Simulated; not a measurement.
Crystal: YHSe.

```xyz
3
Lattice="3.8409 0.0000 0.0000 -1.9205 3.3263 0.0000 0.0000 0.0000 3.9155" Properties=species:S:1:pos:R:3 pbc="T T T"
Y     0.0000    0.0000    0.0000
Se    1.9205    1.1088    1.9578
H     0.0000    2.2176    0.0000
```

The cell comes from a database or a generator and needn't be the stable form of this composition.

```yaml
Program: an electronic-structure code
Task: relaxation of cell and atoms
Functional: PBE
Dispersion: D3(BJ)
Potentials_or_basis: built-in PAW
Cutoff: "420 eV (not typed: the program's choice for these potentials)"
k_mesh: 8 × 8 × 7
Occupations: fermi-dirac, width 0.05 eV
Spin: no spin polarisation
```

At the start: volume 16.68 Å³/atom.

**Question.** Where does the relaxation end?

**Answer.** It ends after 5 steps and the volume is 16.11 Å³/atom (-3.4 %); space group P-6m2 (No. 187, to 0.05 Å).

The path:
| step | energy change (eV) | largest force (eV/Å) | volume (Å³) |
| --- | --- | --- | --- |
| 1 | 0.0000 | 0.0000 | 50.03 |
| 2 | -0.0161 | 0.0000 | 48.43 |
| 3 | -0.0162 | 0.0000 | 48.31 |
| 4 | -0.0163 | 0.0000 | 48.32 |
| 5 | -0.0158 | 0.0000 | 48.32 |

Final structure:
```
Y Se H
1.0
     3.79764    0.00000    0.00000
    -1.89882    3.28885    0.00000
     0.00000    0.00000    3.86844
Y Se H
1 1 1
Cartesian
  0.0000 0.0000 0.0000
  1.8988 1.0963 1.9342
  0.0000 2.1926 0.0000
```

Caveat: the plane-wave basis is chosen anew once the cell has moved, so the energies of steps on either side of that aren't comparable.

The PBE+D3(BJ) cell relaxation behind this (3 atoms in its input) needed 12 s of wall time on 2 threads of Arm Neoverse V2, with a peak memory of 0.37 GiB. Command: `dft run input.yaml --threads 2 --pin off --max-ram 5632MiB --backend cpu --events-out ev --progress --plain --runs-dir out`. The host was shared with other jobs. The program was a development build.
